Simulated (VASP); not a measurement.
The system is BiBrO.

```
CELL_PARAMETERS angstrom
3.91600 0.00000 0.00000
0.00000 3.91600 0.00000
0.00000 0.00000 8.07700
ATOMIC_POSITIONS crystal
Bi 0.50000 0.00000 0.84600
Bi 0.00000 0.50000 0.15400
Br 0.50000 0.00000 0.34700
Br 0.00000 0.50000 0.65300
O 0.50000 0.50000 0.00000
O 0.00000 0.00000 0.00000
```

```yaml
Program: VASP 6.6.1
Task: single point
Functional: PBEsol
Potentials_or_basis: VASP PAW PBE potentials, release 64 (Bi_d, Br, O)
Cutoff: 520 eV
k_mesh: 7 × 7 × 4
Occupations: fermi-dirac, width 0.05 eV
Spin: no spin polarisation
```

On this cell: pressure 0.1 GPa; largest force 0.207 eV/Å; band gap on the k mesh 2.08 eV, indirect (least direct gap 2.27 eV).

The same run follows on a disturbed copy (atoms moved at random, drawn with an rms of 0.05 Å):

```xyz
6
Lattice="3.9160 0.0000 0.0000 0.0000 3.9160 0.0000 0.0000 0.0000 8.0770" Properties=species:S:1:pos:R:3 pbc="T T T"
Bi    1.9539   -0.0064    6.7813
Bi    0.0365    1.9682    1.2072
Br    2.0092   -0.0090    2.7947
Br    0.0047    1.9418    5.2703
O     1.9632    1.9690   -0.0427
O     0.0709    0.0153   -0.0037
```

Task: What does the disturbed cell give?

Result: The energy moves by +4.0 meV/atom; pressure 0.0 GPa; largest force 0.505 eV/Å; band gap on the k mesh 2.07 eV, indirect (least direct gap 2.28 eV).

Forces on the atoms (eV/Å):
```
Bi   0.120  0.061  0.097
Bi  -0.046  0.008  0.284
Br  -0.065  0.028 -0.152
Br   0.098  0.046  0.052
O    0.306 -0.055 -0.003
O   -0.413 -0.089 -0.277
```

Stress tensor (GPa, compression positive):
```
-0.24 -0.01 -0.73
-0.01  0.20 -0.14
-0.73 -0.14  0.09
```

Caveats: the PAW data sets were made with another functional, which shifts forces and pressure a little; spin-orbit coupling is left out, which as a rule narrows the gap of such compounds by several tenths of an eV; an odd mesh through Γ misses points on the zone boundary, where band edges often lie.

Of two timed runs behind this (PBEsol single point; inputs of 6 atoms), the shorter needed 43 s of wall time and the longer 2.4 min, on 2 MPI ranks of Intel Xeon 6975P-C (Granite Rapids). Launch command: `mpirun -np 2 vasp_std > vasp.out`. The hosts were shared with other jobs, which can slow a run.
